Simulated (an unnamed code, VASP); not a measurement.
# Si54C55 (start site: C_i (4-fold void)): VASP beside the unnamed code

Wanted: the spread between two codes on one cell, functional and k mesh. Of the first pair: The structure shown is the start of the unnamed-code relaxation below; VASP solves that cell, so the two are compared at the walk's first step.

Program: the unnamed code. Level of theory: plane waves, with VASP 6.6.1 beside it; r2SCAN. Results are calculated unless marked as measured.

### Step 1. Starting point

The cell holds 109 atoms: 54 Si and 55 C. Cell: a = 9.236 Å, b = 9.236 Å, c = 15.108 Å, α = 90.0°, β = 90.0°, γ = 120.0°. It derives from SiC (SiC (P6_3mc)). Nearest the centre at fractional (0.667, 0.667, 0.125): C109 at 0.05 Å, Si54 at 1.85 Å, Si46 at 1.89 Å, Si28 at 1.93 Å, Si52 at 1.93 Å, C106 at 2.13 Å, C102 at 2.19 Å, C88 at 2.20 Å. The cell carries charge −3.

### Step 2. The unnamed code: relaxation, r2SCAN

The unnamed code runs on its PAW soft_1 files.

The two programs are compared at the cell with which this relaxation starts, whose forces are those of its first step.

The input, input.yaml:

```yaml
crystal:
  lattice:
    - [9.23599493, 0.0, 0.0]
    - [-4.61799746, 7.99860624, 0.0]
    - [0.0, 0.0, 15.1078644]
  atoms:
    - { symbol: Si, position: [0.11111111, 0.22222222, 0.8329854] }
    - { symbol: Si, position: [0.22222222, 0.11111111, 0.3329854] }
[... 1 atom line left out ...]
    - { symbol: Si, position: [0.11111111, 0.22222222, 0.16650102] }
[... 1 atom line left out ...]
    - { symbol: Si, position: [0.0, 0.0, 0.99972248] }
[... 1 atom line left out ...]
    - { symbol: C, position: [0.0, 0.0, 0.37436694] }
[... 1 atom line left out ...]
    - { symbol: C, position: [0.22222222, 0.11111111, 0.20799668] }
[... 5 atom lines left out ...]
    - { symbol: Si, position: [0.11111111, 0.55555556, 0.16650102] }
[... 1 atom line left out ...]
    - { symbol: Si, position: [0.0, 0.33333333, 0.99972248] }
[... 3 atom lines left out ...]
    - { symbol: C, position: [0.22222222, 0.44444444, 0.20799668] }
[... 2 atom lines left out ...]
    - { symbol: Si, position: [0.11111111, 0.88888889, 0.8329854] }
    - { symbol: Si, position: [0.22222222, 0.77777778, 0.3329854] }
[... 1 atom line left out ...]
    - { symbol: Si, position: [0.11111111, 0.88888889, 0.16650102] }
[... 1 atom line left out ...]
    - { symbol: Si, position: [0.0, 0.66666667, 0.99972248] }
[... 1 atom line left out ...]
    - { symbol: C, position: [0.0, 0.66666667, 0.37436694] }
[... 1 atom line left out ...]
    - { symbol: C, position: [0.22222222, 0.77777778, 0.20799668] }
[... 1 atom line left out ...]
    - { symbol: C, position: [0.11111111, 0.88888889, 0.04152848] }
[... 1 atom line left out ...]
    - { symbol: Si, position: [0.55555556, 0.11111111, 0.3329854] }
[... 1 atom line left out ...]
    - { symbol: Si, position: [0.44444444, 0.22222222, 0.16650102] }
[... 1 atom line left out ...]
    - { symbol: Si, position: [0.33333333, 0.0, 0.99972248] }
    - { symbol: C, position: [0.33333333, 0.0, 0.87436694] }
    - { symbol: C, position: [0.33333333, 0.0, 0.37436694] }
[... 1 atom line left out ...]
    - { symbol: C, position: [0.55555556, 0.11111111, 0.20799668] }
[... 1 atom line left out ...]
    - { symbol: C, position: [0.44444444, 0.22222222, 0.04152848] }
    - { symbol: Si, position: [0.44444444, 0.55555556, 0.8329854] }
    - { symbol: Si, position: [0.55555556, 0.44444444, 0.3329854] }
[... 1 atom line left out ...]
    - { symbol: Si, position: [0.44444444, 0.55555556, 0.16650102] }
[... 1 atom line left out ...]
    - { symbol: Si, position: [0.33333333, 0.33333333, 0.99972248] }
[... 9 atom lines left out ...]
    - { symbol: Si, position: [0.44444444, 0.88888889, 0.16650102] }
[... 1 atom line left out ...]
    - { symbol: Si, position: [0.33333333, 0.66666667, 0.99972248] }
    - { symbol: C, position: [0.33333333, 0.66666667, 0.87436694] }
[... 2 atom lines left out ...]
    - { symbol: C, position: [0.55555556, 0.77777778, 0.20799668] }
[... 1 atom line left out ...]
    - { symbol: C, position: [0.44444444, 0.88888889, 0.04152848] }
[... 3 atom lines left out ...]
    - { symbol: Si, position: [0.77777778, 0.22222222, 0.16650102] }
[... 1 atom line left out ...]
    - { symbol: Si, position: [0.66666667, 0.0, 0.99972248] }
[... 3 atom lines left out ...]
    - { symbol: C, position: [0.88888889, 0.11111111, 0.20799668] }
[... 1 atom line left out ...]
    - { symbol: C, position: [0.77777778, 0.22222222, 0.04152848] }
[... 3 atom lines left out ...]
    - { symbol: Si, position: [0.77777778, 0.55555556, 0.16650102] }
[... 1 atom line left out ...]
    - { symbol: Si, position: [0.66666667, 0.33333333, 0.99972248] }
[... 3 atom lines left out ...]
    - { symbol: C, position: [0.88888889, 0.44444444, 0.20799668] }
[... 1 atom line left out ...]
    - { symbol: C, position: [0.77777778, 0.55555556, 0.04152848] }
[... 3 atom lines left out ...]
    - { symbol: Si, position: [0.77777778, 0.88888889, 0.16650102] }
[... 1 atom line left out ...]
    - { symbol: Si, position: [0.66666667, 0.66666667, 0.99972248] }
    - { symbol: C, position: [0.66666667, 0.66666667, 0.87436694] }
    - { symbol: C, position: [0.66666667, 0.66666667, 0.37436694] }
[... 1 atom line left out ...]
    - { symbol: C, position: [0.88888889, 0.77777778, 0.20799668] }
[... 1 atom line left out ...]
    - { symbol: C, position: [0.77777778, 0.88888889, 0.04152848] }
    - { symbol: C, position: [0.666667, 0.666667, 0.124613] }
  host:
    repeats: [3, 3, 1]
    atoms:
      - { symbol: Si, position: [0.33333333, 0.66666667, 0.8329854] }
      - { symbol: Si, position: [0.66666667, 0.33333333, 0.3329854] }
      # ... 10 more atoms of the perfect host
total_charge: -3
basis:
  ecutwfc: 500
  xc_grid: 2
hamiltonian:
  xc: r2scan
  pseudopotentials: { kind: paw, paw: { folder: soft_1 } }
kpoints:
  mp_grid: { grid: [1, 1, 1], shift: [0.25, 0.25, 0.25] }
magnetization:
  spin_polarized: true
  initial_magnetization: 1
  spin_locking: { lock_magnetization: hard }
scf:
  occupations: { method: fixed }
  max_iter: 100
output:
  forces: true
  charged_corrections:
    epsilon: [7.09, 7.09, 7.35]
    static_epsilon: [10.43, 10.43, 10.95]
    defect_position: [0.666667, 0.666667, 0.124613]
relax:
  f_tol: 0.02
  max_steps: 80
  random_displacement: { amplitude: 0.05, seed: 17 }
checkpoint:
  write: "../qm3_M1.relax.run"
  compress: false
  write_wavefunctions: true
  write_every: 100000
```

The run is started by

```console
dft run input.yaml --threads 4 --pin off --max-ram 15073MiB --backend cpu --events-out ev --progress --plain --runs-dir out
```

Numbers of over 12 decimals in the logs are rounded to 6 here.

The program printed:

```text
Warning: This run holds its total moment fixed (magnetization.spin_locking.lock_magnetization: hard) and mixes its density by anderson or broyden (scf.mixing.algorithm, typed or taken by auto). Slabs with a fixed moment have converged under broyden above another state at the same moment, at the default mixing steps and at smaller ones, and under scf.lower_state_search: standard, light or off a state that such a mixer [...]
Engine: dft, aarch64-unknown-linux-gnu
Pseudopotentials: kind: paw
Pseudopotential: Si, paw, valence charge 4, recommended cutoff 500 eV (meta_gga), soft_1/Si.paw
Pseudopotential: C, paw, valence charge 4, recommended cutoff 500 eV (meta_gga), soft_1/C.paw
Functional definition: r2SCAN
  parameter k0 = 0.174
  parameter k1 = 0.065
  parameter a1 = 4.9479
  exchange = r2scan_x(k0 = k0, k1 = k1, a1 = a1)
  correlation = r2scan_c
Crystal: 109 atoms, lattice volume = 1116.095 Å³
Basis set: ecut = 500 eV, 28399 PW (Γ), exchange–correlation on 144×144×240 points (8 copies of the dense FFT grid, shifted against one another)
Bands: 329, of which v1, the nominal top of the filled ones, is band 220 counted from 1 (219 counted from 0)
Symmetry: 1 space group operations
k-points: 1
Non-local potential: Si, projectors of the file, l = 0: 2, l = 1: 2, l = 2: 1
Non-local potential: C, projectors of the file, l = 0: 2, l = 1: 2, l = 2: 1
PAW form: soft (Blöchl's): semilocal exchange-correlation on the pseudo side does not see the compensation charge
PAW frozen core: Si, regenerated for the run's functional (the file was generated under x = pbe(κ = 0.804, μ = 0.219515), c = pbe(β = 0.066725))
PAW frozen core: C, regenerated for the run's functional (the file was generated under x = pbe(κ = 0.804, μ = 0.219515), c = pbe(β = 0.066725))
PAW one-centre angular grid: Si, 302 points (default); XC on 160 Gauss nodes
PAW one-centre angular grid: C, 302 points (default); XC on 219 of its mesh's 2255 points in the sphere
Initial density: superposition of atomic densities (chi_scale 0.1, normalization cell)
Starting moments: Σ|m| = 1 μB on 109 of 109 sites
Initial wavefunctions: pseudopotential atomic-orbital guess
Functional: x = r2scan, c = r2scan; τ floored in thin density (d = 2e-4 eV/Å³)
SCF iter   1: F=—  HF=-48408.239877 eV  |F-HF|=—  |Δ(HF+E_count)|=         —  Δρ=7.21e-2 (↑7.21e-2 ↓7.12e-2)  dr2=2.99e2  dr2_τ=7.69e0  dr2_m=1.82e-1  M=1.000 μB ∫|m|=1.013 μB  β_m=1.20  ethr=3.10e-3  ⟨swp⟩=5.0  Hψ=2254  notcnv=0  defer=212
preconditioner: auto → Resta (q_TF=auto, 2.335 Å⁻¹)  ε∞=3.9  [insulator: Δε(μ)=0.139 eV  Ē_g=13.722 eV  n_scr=244 (ndim 8)  ℏωp=23.3 eV  f_vac=0.000  ε∞_Penn≈3.9]
spin=Collinear: Resta preconditioning applied to the charge; magnetization (m = ρ↑ − ρ↓) channel mixes plain (no charge-response kernel on spin).
SCF iter   2: F=—  HF=-48352.184053 eV  |F-HF|=—  |Δ(HF+E_count)|=    5.61e1  Δρ=4.10e-2 (↑4.07e-2 ↓4.10e-2)  dr2=8.91e1  dr2_τ=5.22e-1  dr2_m=2.64e-2  M=1.000 μB ∫|m|=1.680 μB  β_m=1.20  ethr=3.10e-3  ⟨swp⟩=3.5  Hψ=1134  notcnv=0  defer=213  κ⁻¹=1.0e0(r=1)
SCF iter   3: F=—  HF=-48337.669888 eV  |F-HF|=—  |Δ(HF+E_count)|=    1.45e1  Δρ=2.02e-2 (↑2.02e-2 ↓1.98e-2)  dr2=1.87e1  dr2_τ=1.77e-1  dr2_m=1.55e-2  M=1.000 μB ∫|m|=2.071 μB  β_m=1.20  ethr=3.10e-3  ⟨swp⟩=3.0  Hψ=1110  notcnv=0  defer=215  κ⁻¹=3.1e-1(r=2)
SCF iter   4: F=—  HF=-48337.128383 eV  |F-HF|=—  |Δ(HF+E_count)|=   5.42e-1  Δρ=1.18e-2 (↑1.15e-2 ↓1.18e-2)  dr2=4.08e0  dr2_τ=2.47e-2  dr2_m=2.26e-2  M=1.000 μB ∫|m|=3.006 μB  β_m=1.20  ethr=3.10e-3  ⟨swp⟩=2.5  Hψ=948  notcnv=0  defer=214  κ⁻¹=1.9e-2(r=3)
SCF iter   5: F=—  HF=-48337.572104 eV  |F-HF|=—  |Δ(HF+E_count)|=   4.44e-1  Δρ=7.23e-3 (↑7.23e-3 ↓7.21e-3)  dr2=1.32e0  dr2_τ=7.86e-3  dr2_m=2.80e-3  M=1.000 μB ∫|m|=3.340 μB  β_m=1.20  ethr=9.30e-4  ⟨swp⟩=2.0  Hψ=738  notcnv=0  defer=213  κ⁻¹=4.2e-3(r=4)
SCF iter   6: F=—  HF=-48337.803845 eV  |F-HF|=—  |Δ(HF+E_count)|=   2.32e-1  Δρ=1.47e-3 (↑1.47e-3 ↓1.46e-3)  dr2=1.24e-1  dr2_τ=7.76e-4  dr2_m=3.41e-3  M=1.000 μB ∫|m|=3.729 μB  β_m=1.20  ethr=3.01e-4  ⟨swp⟩=2.5  Hψ=1007  notcnv=0  defer=215  κ⁻¹=3.4e-4(r=5)
SCF iter   7: F=—  HF=-48337.821469 eV  |F-HF|=—  |Δ(HF+E_count)|=   1.76e-2  Δρ=6.93e-4 (↑6.44e-4 ↓6.93e-4)  dr2=2.09e-2  dr2_τ=1.34e-4  dr2_m=3.25e-4  M=1.000 μB ∫|m|=3.672 μB  β_m=1.20  ethr=2.83e-5  ⟨swp⟩=2.5  Hψ=895  notcnv=0  defer=215  κ⁻¹=6.4e-5(r=6)
[...]
- { symbol: Si, position: [0.111631, 0.224217, 0.166929] }
    - { symbol: Si, position: [0.000185659, 0.00177305, 0.500650] }
    - { symbol: Si, position: [-0.00278184, -0.00368874, 1.000082] }
    - { symbol: C, position: [0.000247241, -0.00305792, 0.873693] }
    - { symbol: C, position: [0.00146307, 0.00464265, 0.377373] }
    - { symbol: C, position: [0.110134, 0.220259, 0.708101] }
    - { symbol: C, position: [0.224904, 0.115243, 0.207594] }
    - { symbol: C, position: [0.222608, 0.111656, 0.542196] }
    - { symbol: C, position: [0.108297, 0.217089, 0.041736] }
    - { symbol: Si, position: [0.110960, 0.553789, 0.832480] }
    - { symbol: Si, position: [0.222838, 0.446487, 0.331645] }
    - { symbol: Si, position: [0.221574, 0.442726, 0.666848] }
    - { symbol: Si, position: [0.111514, 0.555983, 0.166413] }
    - { symbol: Si, position: [-0.000432924, 0.333845, 0.499442] }
    - { symbol: Si, position: [-0.00112474, 0.330171, 1.000597] }
    - { symbol: C, position: [-0.000391696, 0.330693, 0.874197] }
    - { symbol: C, position: [2.9769771952209423e-5, 0.335376, 0.375043] }
    - { symbol: C, position: [0.110570, 0.553601, 0.707658] }
    - { symbol: C, position: [0.224824, 0.447825, 0.207533] }
    - { symbol: C, position: [0.221472, 0.443769, 0.542747] }
    - { symbol: C, position: [0.110618, 0.553730, 0.041163] }
    - { symbol: Si, position: [0.111330, 0.886993, 0.832850] }
    - { symbol: Si, position: [0.221500, 0.778053, 0.332568] }
    - { symbol: Si, position: [0.221881, 0.776952, 0.666867] }
    - { symbol: Si, position: [0.114490, 0.891661, 0.168868] }
    - { symbol: Si, position: [-0.000241747, 0.666018, 0.500755] }
    - { symbol: Si, position: [0.000563903, 0.661956, 0.998195] }
    - { symbol: C, position: [0.00184036, 0.665486, 0.872408] }
    - { symbol: C, position: [0.000558794, 0.666280, 0.377602] }
    - { symbol: C, position: [0.111123, 0.887884, 0.707858] }
    - { symbol: C, position: [0.222353, 0.778798, 0.208119] }
    - { symbol: C, position: [0.222051, 0.778320, 0.542725] }
    - { symbol: C, position: [0.109168, 0.885423, 0.041931] }
    - { symbol: Si, position: [0.443175, 0.218486, 0.832476] }
    - { symbol: Si, position: [0.556279, 0.113465, 0.332274] }
    - { symbol: Si, position: [0.555038, 0.110179, 0.666526] }
    - { symbol: Si, position: [0.447049, 0.227019, 0.167001] }
    - { symbol: Si, position: [0.332908, 0.000390343, 0.499418] }
    - { symbol: Si, position: [0.332284, -0.00258696, 1.000958] }
    - { symbol: C, position: [0.332805, -0.00270106, 0.874526] }
    - { symbol: C, position: [0.332996, 0.00147104, 0.374646] }
    - { symbol: C, position: [0.443866, 0.220437, 0.707589] }
    - { symbol: C, position: [0.556210, 0.115527, 0.207795] }
    - { symbol: C, position: [0.554999, 0.111502, 0.542241] }
    - { symbol: C, position: [0.444189, 0.221031, 0.040812] }
    - { symbol: Si, position: [0.444156, 0.553063, 0.834118] }
    - { symbol: Si, position: [0.556018, 0.446255, 0.332989] }
    - { symbol: Si, position: [0.555112, 0.443491, 0.666765] }
[...]
- { symbol: Si, position: [0.666867, 0.334010, 0.499619] }
    - { symbol: Si, position: [0.667688, 0.326837, 0.998179] }
[...]
- { symbol: C, position: [0.785450, 0.541709, 0.032790] }
    - { symbol: Si, position: [0.775955, 0.884335, 0.834803] }
    - { symbol: Si, position: [0.894283, 0.781519, 0.336573] }
    - { symbol: Si, position: [0.888175, 0.776636, 0.667036] }
    - { symbol: Si, position: [0.772985, 0.879380, 0.172097] }
    - { symbol: Si, position: [0.666362, 0.667289, 0.499970] }
    - { symbol: Si, position: [0.660599, 0.653730, 1.004501] }
    - { symbol: C, position: [0.665596, 0.662196, 0.873731] }
    - { symbol: C, position: [0.667148, 0.669788, 0.376211] }
    - { symbol: C, position: [0.777239, 0.887355, 0.708742] }
    - { symbol: C, position: [0.910872, 0.790435, 0.218939] }
    - { symbol: C, position: [0.889008, 0.778227, 0.542602] }
    - { symbol: C, position: [0.780483, 0.894827, 0.036400] }
    - { symbol: C, position: [0.671647, 0.677200, 0.123000] }
```

Elapsed: 17 min, on 4 threads of Arm Neoverse V2, shared host; peak memory 5.3 GiB.

(Continued in part 2 of 2.)

[Lines on the potential files, build, host, timing and source positions are cut from VASP's logs without a mark.]

[Logs are printed without paths, hosts, clocks, repeated set-up lines and the standing remarks that a program may print on its own settings, such as how far it seeks lower states.]

[Hosts, paths, dates, database ids (printed as entryN), source tags and the programs' standing remarks are cut or masked in the printed files.]

[VASP runs that did not converge can be left out without a line of their own.]
